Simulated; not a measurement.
Runs of the program on Ga. It takes space group C2/c (No. 15, monoclinic). Conventional cell: a = 2.766 Å, b = 8.053 Å, c = 3.332 Å, α = 90.00°, β = 92.02°, γ = 90.00°. Ga (site symmetry 2) has 8 Ga at 2.69 to 2.92 Å as nearest neighbours. This isn't the form of Ga at room conditions, which is orthorhombic.

| task | level | spin | cell | k mesh | points for each segment of the path | atoms under strain | gap on the mesh (eV) | pressure (GPa) | relaxed volume (Å³/atom) | largest force (eV/Å) |
| --- | --- | --- | --- | --- | --- | --- | --- | --- | --- | --- |
| band structure | revPBE | off | as given | 10 × 10 × 8 | 14 | - | none | 3.1 | - | 0.21 |
| relaxation of cell and atoms | PBEsol+D4 | off | relaxed | 10 × 10 × 8 | - | - | none | 0.0 | 17.22 | - |
| elastic constants | PBEsol | off | as given | 7 × 7 × 6 | - | relaxed | none | -1.5 | - | - |
| band structure | PBEsol | SOC, no magnetisation | as given | 7 × 7 × 6 | 14 | - | none | -1.5 | - | 0.14 |
| phonons | PBEsol | off | as given | 7 × 7 × 6 | - | - | none | - | - | - |
| relaxation of cell and atoms | RPBE | off | relaxed | 10 × 10 × 8 | - | - | none | 0.0 | 19.89 | - |
| band structure | LDA | off | as given | 10 × 10 × 8 | 14 | - | none | -4.0 | - | (b) |
| relaxation of cell and atoms | PBEsol+D3(BJ) | off | relaxed | 10 × 10 × 8 | - | - | none | 0.0 | 17.10 | - |
| relaxation of cell and atoms | revPBE+D3(BJ) | off | relaxed | 10 × 10 × 8 | - | - | none | 0.0 | 17.84 | - |
| relaxation of cell and atoms | RPBE+D3(BJ) | off | relaxed | 10 × 10 × 8 | - | - | none | 0.0 | (a) | - |
| band structure | RPBE | off | as given | 10 × 10 × 8 | 14 | - | none | 3.6 | - | 0.21 |
| relaxation of cell and atoms | RPBE+D4 | off | relaxed | 10 × 10 × 8 | - | - | none | 0.0 | 17.31 | - |

Alike in all rows: potentials or basis built-in PAW; cutoff (eV) 420; smearing fermi-dirac 0.05 eV.

Question: Fill in the values left out.

Answer: (a) 14.98; (b) 0.18.

Caveats: the PAW data sets come from PBE, with cores solved anew for the run's functional, which leaves a small shift of forces and pressure; the plane-wave basis is chosen anew once the cell has moved, so the energies of steps on either side of that aren't comparable (some runs); pairwise dispersion overbinds metals, which lowers pressure and volume (some runs); the elastic tensor has a negative eigenvalue, so either the cell is unstable as it stands or the mesh is too thin (some runs); the volume moved by over 15 % (some runs); the volume moved by -19 % from the deposited cell, more than functionals usually miss (some runs).

A k mesh can miss the band edges, and rows without SOC leave out spin-orbit coupling on Ga.

A gap of «none» marks a metal or a gap under the smearing width.

Runs at the PBE level aren't shown here.

Timing: 12 timed runs behind this needed 14 s to 3.4 min of wall time each (median 81 s), on 2 threads of Intel Xeon at 2.5 GHz (Skylake/Cascade Lake). Of these: RPBE band structure, 14 s; LDA band structure, 16 s; PBEsol band structure with spin-orbit coupling, 50 s; PBEsol+D3(BJ) cell relaxation, 84 s; RPBE cell relaxation, 92 s; PBEsol elastic-constant run, 3.4 min. Launch command: `dft run input.yaml --threads 2 --pin off --max-ram 5632MiB --backend cpu --events-out ev --progress --plain --runs-dir out`. Each time covers all that its run computed. The hosts were shared, and the program was a development build.
